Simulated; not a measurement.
# SnP: response to strain

SnP is deformed so: equal xx and yy strain of -1 %. What stress and forces result, by LAPW, PAW and all-electron datasets made for the crystal?

Method: DFT PBEsol, scalar-relativistic.

## 1. The starting structure

The structure is tetragonal, space group I4mm (No. 107). The conventional cell has a = 3.831 Å, b = 3.831 Å, c = 5.963 Å, α = 90.00°, β = 90.00°, γ = 90.00°. Around Sn (site symmetry 4mm) lie 5 P at 2.55 to 2.74 Å. P (site symmetry 4mm) has 5 Sn at 2.55 to 2.74 Å as nearest neighbours.

Coordinates:

```
CELL_PARAMETERS angstrom
-1.91550 1.91550 2.98150
1.91550 -1.91550 2.98150
1.91550 1.91550 -2.98150
ATOMIC_POSITIONS crystal
Sn 0.00000 0.00000 0.00000
P 0.42800 0.42800 0.00000
```

Atoms are numbered in the order of the input: Sn1, P2.

## 2. After the deformation

Space group I4mm before, I4mm after.

## 3. Full-potential LAPW

input.yaml reads:

```yaml
crystal:
  lattice:
    - [-1.896345, 1.896345, 2.9815]
    - [1.896345, -1.896345, 2.9815]
    - [1.896345, 1.896345, -2.9815]
  atoms:
    - { symbol: Sn, position: [0.0, 0.0, 0.0] }
    - { symbol: P, position: [0.428, 0.428, 0.0] }
kpoints:
  mp_grid: { grid: [13, 13, 13] }
  band_path:
    path:
      - [0.0, 0.0, 0.0]
      - [0.0, 0.0, 0.5]
      - [0.25, 0.25, 0.25]
      - [0.0, 0.5, 0.0]
      - [0.0, 0.0, 0.0]
      - [0.5, 0.5, -0.5]
      - [0.3511358394, 0.6488641606, -0.3511358394]
      - [-0.3511358394, 0.3511358394, 0.3511358394]
      - [0.0, 0.0, 0.0]
    npoints: 5
scf:
  occupations: { method: fermi_dirac, width: 0.05 }
hamiltonian:
  xc: pbesol
  pseudopotentials: { kind: all_electron, lapw: { basis_error: 0.0005 } }
output:
  forces: true
  stress: true
  eigenvalues: true
```

Command:

```sh
> dft run input.yaml --threads 1 --pin off --max-ram 3072MiB --backend cpu --events-out ev --progress --plain --runs-dir out
```

What it wrote:

```text
LAPW: plane waves up to 8.281 Å⁻¹, error target 5.0e-4 eV per atom; small_component_spin mean_spin; P in spheres of 1.119 Å, 13 of its electrons in bands, Dirac shells []; Sn in spheres of 1.433 Å, 22 of its electrons in bands, Dirac shells []
Engine: dft
Pseudopotentials: kind: all_electron
Pseudopotential: Sn, LAPW, valence charge 22, Koelling and Harmon's equation, gaussian nucleus
Pseudopotential: P, LAPW, valence charge 13, Koelling and Harmon's equation, gaussian nucleus
Functional definition: PBEsol
  exchange = pbesol_x
  correlation = pbesol_c
Crystal: 2 atoms, lattice volume = 42.887 Å³
Basis set: ecut = 261.2773208696813 eV, 411 PW (Γ), FFT grids on a1+a3, a2+a3, a3, exchange–correlation at level 2
Bands: 22, of which v1, the nominal top of the filled ones, is band 18 counted from 1 (17 counted from 0)
Symmetry: 8 space group operations
Space group: I4mm (ITA 107), of the structure as read, at distance tolerance 3.5e-5 Å
k-points: 196 of 2197 (time reversal used)
Non-local potential: Sn, projectors of the file, none
Non-local potential: P, projectors of the file, none
Initial density: superposition of atomic densities (chi_scale 0.1, normalization cell, long waves kept (reshape's long-wave potential 0.00 eV rms))
Initial wavefunctions: plane waves of lowest kinetic energy (no species holds an atomic orbital)
Functional: x = pbesol(κ = 0.804, μ = 0.12345679012345678), c = pbesol(β = 0.046)
iter 1 solved again at ethr=1.64e-3 eV; its pass at ethr=1.00e-1 eV (dr2=5.73e-1 eV) is discarded
SCF iter   1: F=—  HF=-177308.677576 eV  |F-HF|=—  |Δ(HF+E_count)|=         —  Δρ=2.82e-2  dr2=5.75e-1  ethr=1.64e-3  ⟨swp⟩=2.0  Hψ=28502  notcnv=0
preconditioner: auto → Kerker (q_TF=auto, 2.637 Å⁻¹)  [metal: Δε(μ)=0.039 eV  Ē_g=18.036 eV  σ=0.050 eV  W_gap=0.19  n_scr=14 (ndim 8)  ℏωp=24.7 eV  f_vac=0.000  D(μ)=0.54/eV (n_scr^D=0)]
SCF iter   2: F=—  HF=-177308.529209 eV  |F-HF|=—  |Δ(HF+E_count)|=   1.48e-1  Δρ=1.67e-2  dr2=1.87e-1  ethr=1.64e-3  ⟨swp⟩=2.0  Hψ=12544  notcnv=0
SCF iter   3: F=—  HF=-177308.488892 eV  |F-HF|=—  |Δ(HF+E_count)|=   4.03e-2  Δρ=7.07e-3  dr2=3.49e-2  ethr=5.34e-4  ⟨swp⟩=2.0  Hψ=12544  notcnv=0
iter 4 solved again at ethr=4.29e-6 eV; its pass at ethr=9.98e-5 eV (dr2=1.50e-3 eV) is discarded
SCF iter   4: F=—  HF=-177308.484295 eV  |F-HF|=—  |Δ(HF+E_count)|=         —  Δρ=1.65e-3  dr2=1.49e-3  ethr=4.29e-6  ⟨swp⟩=2.0  Hψ=21291  notcnv=0
the basis was enlarged: its passes take 170.4 KiB over the memory plan, 1 of 1 planned eigensolver slots
SCF iter   5: F=—  HF=-177308.482641 eV  |F-HF|=—  |Δ(HF+E_count)|=   1.65e-3  Δρ=6.07e-4  dr2=1.58e-4  ethr=4.26e-6  ⟨swp⟩=2.0  Hψ=11689  notcnv=0
SCF iter   6: F=—  HF=-177308.482708 eV  |F-HF|=—  |Δ(HF+E_count)|=   6.66e-5  Δρ=2.27e-4  dr2=2.86e-5  ethr=4.51e-7  ⟨swp⟩=2.3  Hψ=11761  notcnv=0
SCF iter   7: F=—  HF=-177308.482719 eV  |F-HF|=—  |Δ(HF+E_count)|=   1.12e-5  Δρ=5.49e-5  dr2=2.36e-6  ethr=8.18e-8  ⟨swp⟩=3.0  Hψ=12294  notcnv=0
SCF iter   8: F=—  HF=-177308.482719 eV  |F-HF|=—  |Δ(HF+E_count)|=   1.09e-8  Δρ=2.20e-5  dr2=3.58e-7  ethr=6.73e-9  ⟨swp⟩=2.0  Hψ=11696  notcnv=0
SCF iter   9: F=-177308.482719 eV  HF=-177308.482719 eV  |F-HF|=4.03e-8  |Δ(HF+E_count)|=   1.09e-7  Δρ=8.94e-6  dr2=4.63e-8  ethr=1.02e-9  ⟨swp⟩=2.0  Hψ=11689  notcnv=0
SCF 1 converged in 9 iterations: F = -177308.482719 eV  dr2 = 4.63e-8
NSCF: frozen V_eff on 41 k-points
SCF converged after 9 iterations
Free energy (F): -177308.482719 eV
Harris-Foulkes:  -177308.482719 eV  (|F-HF|=4.03e-8)
Internal energy: -177308.479005 eV  (E = F + TS)
E sigma→0 (E₀):  -177308.480862 eV
Entropy (-TS):   -0.003714 eV (-1.857 meV/atom)
Fermi energy:    12.584739 eV
--- Per-component energies (eV) ---
  E_band       = -1644.033385
  E_kinetic    = 186016.802790
  E_xc         = -5038.397401
  E_electrostatic = -358286.884394  (all electrons and nuclei)
  E_smearing   = -0.003714  (= −TS)
  E_closure    = 0.000000  (closes the sum)
  E_atoms      = -177298.401755  (free atoms, spherical and without spin; not in F)
  Σ components = -177308.482719   (vs F -177308.482719, Δ=0.00e0)
  Basis errors (estimates in eV, not in F): energy 2.1e-4 per atom: plane waves 1.9e-4 (1.1e-4 summed), levels above the bands 1.8e-59, relativity 3.2e-9, radial functions 2.1e-5, core shells 2.1e-8; eigenvalues (radial functions only) 4.3e-7; not estimated: angular momenta, meshes, grids; target (lapw.basis_error) 5.0e-4; muffin-tin radii P 1.119 Å, Sn 1.433 Å
--- Forces (eV/Å), atoms counted from 1 ---
  atom   1  Sn    -0.00000000     0.00000000    -0.32830955
  atom   2  P      0.00000000    -0.00000000     0.32830446
  max |Σ_I F_I| component: 5.09e-6 eV/Å
--- Stress (GPa, compression-positive) ---
        1.193132       0.000000      -0.000000
        0.000000       1.193132       0.000000
       -0.000000       0.000000       2.548771
  P = ⅓ Tr σ = 1.6450 GPa (16.450 kbar)
--- Band table (eV; the first three rows and the last of 196) ---
  k-point 0: bands = ["-155.5682", "-116.7310", "-106.3192", "-106.3192", "-106.3006", "-72.5702", "-72.5702", "-72.5666", "-8.9506", "-8.9362", "-8.9258", "-8.9105", "-8.9105", "-0.8330", "10.8971", "11.0554", "11.0554", "11.4781", "16.5864", "17.2319", "17.2319", "17.7312"]
  k-point 1: bands = ["-155.5682", "-116.7310", "-106.3192", "-106.3192", "-106.3006", "-72.5702", "-72.5702", "-72.5666", "-8.9493", "-8.9322", "-8.9285", "-8.9118", "-8.9086", "-0.7215", "9.6054", "10.8357", "11.2762", "12.5377", "16.3929", "16.8408", "17.2521", "18.0585"]
  k-point 2: bands = ["-155.5682", "-116.7310", "-106.3192", "-106.3192", "-106.3006", "-72.5703", "-72.5703", "-72.5666", "-8.9478", "-8.9344", "-8.9213", "-8.9151", "-8.9035", "-0.3883", "8.4708", "10.3024", "10.7612", "13.9328", "15.6314", "16.1337", "16.8273", "18.6835"]
  k-point 195: bands = ["-155.5682", "-116.7310", "-106.3192", "-106.3192", "-106.3006", "-72.5703", "-72.5703", "-72.5668", "-8.9940", "-8.9475", "-8.9153", "-8.8735", "-8.8724", "1.7559", "5.2111", "8.3330", "9.3583", "10.1878", "15.4581", "20.1974", "20.5744", "20.6120"]
```

Wall time 35 s (1 thread of Intel Xeon 6975P-C (Granite Rapids), shared host); peak memory 0.55 GiB.

This run gives: pressure 1.65 GPa; no gap; largest force 0.328 eV/Å.

## 4. Frozen-core PAW

input.yaml reads:

```yaml
crystal:
  lattice:
    - [-1.896345, 1.896345, 2.9815]
    - [1.896345, -1.896345, 2.9815]
    - [1.896345, 1.896345, -2.9815]
  atoms:
    - { symbol: Sn, position: [0.0, 0.0, 0.0] }
    - { symbol: P, position: [0.428, 0.428, 0.0] }
kpoints:
  mp_grid: { grid: [13, 13, 13] }
scf:
  occupations: { method: fermi_dirac, width: 0.05 }
hamiltonian:
  xc: pbesol
  pseudopotentials: { kind: paw }
output:
  forces: true
  stress: true
  eigenvalues: true
  efg: { contact_densities: true }
```

Command:

```sh
> dft run input.yaml --threads 1 --pin off --max-ram 3072MiB --backend cpu --events-out ev --progress --plain --runs-dir out
```

What it wrote:

```text
Sn: output.efg is read without spin–orbit coupling, which moves field gradients at and beside such atoms by some per cent and up to a factor of two; PAW files take it under magnetization.noncollinear and magnetization.spin_orbit
Engine: dft
Pseudopotentials: kind: paw
Pseudopotential: Sn, paw, valence charge 14, recommended cutoff 420 eV (normal)
Pseudopotential: P, paw, valence charge 5, recommended cutoff 420 eV (normal)
Functional definition: PBEsol
  exchange = pbesol_x
  correlation = pbesol_c
Crystal: 2 atoms, lattice volume = 42.887 Å³
Basis set: ecut = 420 eV, 821 PW (Γ), exchange–correlation on 54×54×54 points (8 copies of the dense FFT grid, shifted against one another)
Bands: 14, of which v1, the nominal top of the filled ones, is band 10 counted from 1 (9 counted from 0)
Symmetry: 8 space group operations
Space group: I4mm (ITA 107), of the structure as read, at distance tolerance 3.5e-5 Å
k-points: 196 of 2197 (time reversal used)
Non-local potential: Sn, projectors of the file, l = 0: 2, l = 1: 2, l = 2: 2, l = 3: 2
Non-local potential: P, projectors of the file, l = 0: 2, l = 1: 2, l = 2: 2
PAW form: soft (Blöchl's): semilocal exchange-correlation on the pseudo side does not see the compensation charge
PAW frozen core: Sn, regenerated for the run's functional, and the local potential with it (the file was generated under x = pbe(κ = 0.804, μ = 0.2195149727645171), c = pbe(β = 0.06672455060314922))
PAW frozen core: P, regenerated for the run's functional, and the local potential with it (the file was generated under x = pbe(κ = 0.804, μ = 0.2195149727645171), c = pbe(β = 0.06672455060314922))
PAW one-centre angular grid: Sn, 590 points (default); XC on 64 Gauss nodes
PAW one-centre angular grid: P, 110 points (default); XC on 64 Gauss nodes
Initial density: superposition of atomic densities (neutral atoms: chi_scale 0, normalization atom), corrected by the library's trained network
Initial wavefunctions: pseudopotential atomic-orbital guess
Functional: x = pbesol(κ = 0.804, μ = 0.12345679012345678), c = pbesol(β = 0.046)
SCF iter   1: F=—  HF=-6689.932306 eV  |F-HF|=—  |Δ(HF+E_count)|=         —  Δρ=4.52e-3  dr2=1.42e-2  ethr=1.77e-3  ⟨swp⟩=6.4  Hψ=17688  notcnv=0
preconditioner: auto → Kerker (q_TF=auto, 2.382 Å⁻¹)  [metal: Δε(μ)=0.065 eV  Ē_g=18.430 eV  σ=0.050 eV  W_gap=0.30  n_scr=14 (ndim 8)  ℏωp=24.7 eV  f_vac=0.000  D(μ)=0.43/eV (n_scr^D=0)]
SCF iter   2: F=—  HF=-6689.927730 eV  |F-HF|=—  |Δ(HF+E_count)|=   4.58e-3  Δρ=2.59e-3  dr2=4.30e-3  ethr=7.49e-5  ⟨swp⟩=2.0  Hψ=4890  notcnv=0
SCF iter   3: F=—  HF=-6689.926447 eV  |F-HF|=—  |Δ(HF+E_count)|=   1.28e-3  Δρ=7.71e-4  dr2=1.50e-4  ethr=2.26e-5  ⟨swp⟩=2.6  Hψ=4663  notcnv=0
SCF iter   4: F=—  HF=-6689.926365 eV  |F-HF|=—  |Δ(HF+E_count)|=   8.19e-5  Δρ=3.32e-4  dr2=3.11e-5  ethr=7.87e-7  ⟨swp⟩=2.1  Hψ=4331  notcnv=0
SCF iter   5: F=—  HF=-6689.926366 eV  |F-HF|=—  |Δ(HF+E_count)|=   2.72e-7  Δρ=1.01e-4  dr2=3.88e-6  ethr=1.64e-7  ⟨swp⟩=2.0  Hψ=4504  notcnv=0
SCF iter   6: F=—  HF=-6689.926365 eV  |F-HF|=—  |Δ(HF+E_count)|=   1.16e-6  Δρ=2.68e-5  dr2=3.38e-7  ethr=2.04e-8  ⟨swp⟩=2.2  Hψ=4562  notcnv=0
SCF iter   7: F=-6689.926365 eV  HF=-6689.926365 eV  |F-HF|=8.72e-9  |Δ(HF+E_count)|=   5.29e-8  Δρ=5.03e-6  dr2=1.14e-8  ethr=5.26e-10  ⟨swp⟩=6.4  Hψ=13555  notcnv=0
SCF 1 converged in 7 iterations: F = -6689.926365 eV  dr2 = 1.14e-8
SCF converged after 7 iterations
Free energy (F): -6689.926365 eV
Harris-Foulkes:  -6689.926365 eV  (|F-HF|=8.72e-9)
Internal energy: -6689.922650 eV  (E = F + TS)
E sigma→0 (E₀):  -6689.924507 eV
Entropy (-TS):   -0.003714 eV (-1.857 meV/atom)
Fermi energy:    10.258846 eV
--- Per-component energies (eV) ---
  E_band       = -70.314704
  E_kinetic    = 257.922636
  E_local      = -968.147510  (includes V_loc(G=0)·N_el)
  E_nonlocal   = 4.012805
  E_hartree    = 578.921590
  E_xc         = -440.532908
  E_vxc        = -158.085318  (∫ρ·V_xc dr)
  E_paw        = -4620.247421  (= ΣΔE_a)
  E_vpaw       = -363.865029  (= ΣTr[D̂ρ^β])
  E_aug_tail   = 0.000002  (compensation charges beyond the density's cutoff)
  E_ewald      = -1502.182781
  E_core_change = 0.330936  (= ΣΔE_core)
  E_smearing   = -0.003714  (= −TS)
  E_closure    = 0.000000  (closes the sum)
  Σ components = -6689.926365   (vs F -6689.926365, Δ=0.00e0)
--- Forces (eV/Å), atoms counted from 1 ---
  atom   1  Sn    -0.00000000     0.00000000    -0.33002523
  atom   2  P      0.00000000    -0.00000000     0.33001748
  max |Σ_I F_I| component: 7.75e-6 eV/Å
--- Stress (GPa, compression-positive) ---
        1.193479       0.000000      -0.000000
        0.000000       1.193479      -0.000000
       -0.000000      -0.000000       2.563274
  P = ⅓ Tr σ = 1.6501 GPa (16.501 kbar)
--- PAW observables at the nuclei: V_zz in 10²¹ V/m², potentials from the cell's mean, atoms counted from 1 ---
  atom   1  Sn V_zz =    -4.198053   η = 0.0000   by run symmetry: allowed
            electrostatic potential = -8173.285929 V   contact ρ = 1234606.815853 e/Å³
  atom   2  P  V_zz =    -1.940966   η = 0.0000   by run symmetry: allowed
            electrostatic potential = -1497.669882 V   contact ρ = 15967.254117 e/Å³
--- Band table (eV; the first three rows and the last of 196) ---
  k-point 0: bands = ["-11.2740", "-11.2604", "-11.2496", "-11.2342", "-11.2342", "-3.1587", "8.5726", "8.7302", "8.7302", "9.1524", "14.2601", "14.9048", "14.9048", "15.4052"]
  k-point 1: bands = ["-11.2727", "-11.2564", "-11.2523", "-11.2355", "-11.2324", "-3.0473", "7.2803", "8.5102", "8.9505", "10.2127", "14.0667", "14.5139", "14.9251", "15.7328"]
  k-point 2: bands = ["-11.2712", "-11.2581", "-11.2455", "-11.2389", "-11.2272", "-2.7142", "6.1454", "7.9767", "8.4352", "11.6074", "13.3056", "13.8069", "14.5009", "16.3585"]
  k-point 195: bands = ["-11.3173", "-11.2717", "-11.2390", "-11.1972", "-11.1961", "-0.5699", "2.8835", "6.0073", "7.0322", "7.8622", "13.1317", "17.8717", "18.2494", "18.2867"]
```

Wall time 7.6 s (1 thread of Intel Xeon 6975P-C (Granite Rapids), shared host); peak memory 0.51 GiB.

This run gives: pressure 1.65 GPa; no gap; largest force 0.330 eV/Å; Vzz Sn1 -4.20 (η = 0.00), P2 -1.94 (η = 0.00) (10²¹ V/m²).

[end of part 1 of 2]
